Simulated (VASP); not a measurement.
# ZrCu under changes of volume

One of the cells (17.550 Å³/atom); the others are scaled copies at fixed shape and fractional positions:

```xyz
2
Lattice="3.2742 0.0000 0.0000 0.0000 3.2742 0.0000 0.0000 0.0000 3.2742" Properties=species:S:1:pos:R:3 pbc="T T T"
Zr    1.6371    1.6371    1.6371
Cu    0.0000    0.0000    0.0000
```

The cell comes from a database or a generator and needn't be the stable form of this composition.

```yaml
Program: VASP 6.6.1
Functional: PBE
Potentials_or_basis: VASP PAW PBE potentials, release 64 (Zr_sv, Cu)
Cutoff: 520 eV
k_mesh: 8 × 8 × 8
Occupations: fermi-dirac, width 0.05 eV
Spin: no spin polarisation
```

| volume (Å³/atom) | energy over the lowest point (meV/atom) | pressure (GPa) |
| --- | --- | --- |
| 16.174 | ? | ? |
| 16.518 | 23.75 | 7.8 |
| 16.862 | 10.03 | 4.8 |
| 17.550 | 0.00 | -0.2 |
| 17.895 | 2.58 | -2.3 |
| 18.239 | 9.61 | -4.3 |

Q: What does the run at 16.174 Å³/atom give?

A: Energy over the lowest point 44.13 meV/atom; pressure 11.0 GPa.

Worked out: A Birch-Murnaghan fit of order 3 (a polynomial in V^(-2/3)) to the other rows has its minimum at 17.53 Å³/atom with B0 = V·E''(V) = 117 GPa and B' = 4.1. It gives 44.10 meV/atom at 16.174 Å³/atom, against the run's 44.13, and -dE/dV = 11.1 GPa, against 11.0.

Energies are extrapolated to zero smearing.

Run times: 6 timed runs behind this (PBE equation of state; inputs of 2 atoms) took 32 to 64 s of wall time each (median 38 s), on one MPI rank of AMD EPYC 7R43 (Zen 3). Launch command: `mpirun -np 1 vasp_std > vasp.out`. The hosts were shared with other jobs.
